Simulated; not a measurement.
Density of states of Ta$_{2}$C (P-3m1, a = 3.122 Å, b = 3.122 Å, c = 4.961 Å, α = 90.00°, β = 90.00°, γ = 120.00°), in states per eV and primitive cell, averaged over bins of 0.4 eV. All numbers below come from DFT PBE, scalar-relativistic, plane waves, PAW.

Settings: cutoff 420 eV, Γ-centred mesh 18×18×8 on the computed 3-atom cell, Gaussian smearing of 0.10 eV; no spin polarisation.

The cell is relaxed at this level. The states (both spins) are summed by tetrahedra on a 27×27×12 mesh at the self-consistent density. Energies are bin centres; the table starts no lower than −8 eV and ends at 6 eV, or lower where the solved bands end.

It is a metal at this level.

```
E − E_F (eV) total Ta 5d C 2p Ta 6s C 2s
       -7.35   0.08   0.02  0.03   0.04  0.00
       -6.95   0.24   0.06  0.08   0.08  0.00
       -6.55   1.46   0.53  0.59   0.26  0.01
       -6.15   1.92   0.70  0.81   0.32  0.02
       -5.75   1.27   0.47  0.56   0.18  0.02
       -5.35   0.62   0.26  0.27   0.06  0.01
       -4.95   1.67   0.64  0.80   0.16  0.02
       -4.55   2.46   1.02  1.26   0.10  0.01
       -4.15   2.79   1.22  1.45   0.04  0.01
       -3.75   2.30   1.07  1.19   0.01  0.00
       -3.35   0.56   0.42  0.12   0.01  0.00
       -2.95   0.93   0.77  0.04   0.08  0.01
       -2.55   2.09   1.48  0.16   0.30  0.07
       -2.15   2.17   1.67  0.13   0.26  0.02
       -1.75   2.89   2.27  0.20   0.23  0.03
       -1.35   1.99   1.59  0.17   0.10  0.01
       -0.95   2.24   1.80  0.15   0.15  0.05
       -0.55   1.86   1.41  0.15   0.15  0.06
       -0.15   0.52   0.48  0.02   0.01  0.00
        0.25   0.99   0.92  0.05   0.01  0.00
        0.65   1.14   1.04  0.06   0.01  0.00
        1.05   1.19   1.09  0.07   0.01  0.00
        1.45   1.35   1.22  0.10   0.01  0.00
        1.85   1.92   1.65  0.19   0.03  0.01
        2.25   2.11   1.76  0.22   0.06  0.01
        2.65   2.29   1.96  0.22   0.04  0.01
        3.05   2.57   2.13  0.31   0.05  0.02
        3.45   2.98   2.55  0.30   0.05  0.02
        3.85   2.11   1.83  0.18   0.04  0.01
        4.25   2.47   2.10  0.21   0.08  0.01
```

The columns after the total are the main Löwdin projections on the occupied valence shells of the potentials; 2 others are left out. The rest of the total lies in those, in shells that are empty in the free atom, which aren't projected, and between the atoms.

Spin-orbit coupling is left out, which matters for the bands of heavy elements.

Cost: 3 timed runs behind this took 2.5 to 68 s of wall time each, on one thread of Arm Neoverse V1 (where recorded). For example: PBE single point, 68 s. Launch command of the longest: `dft run input.yaml --threads 1 --pin off --max-ram 2560MiB --backend cpu --events-out ev --progress --plain --runs-dir out`. Some hosts were shared, and the program was a development build.
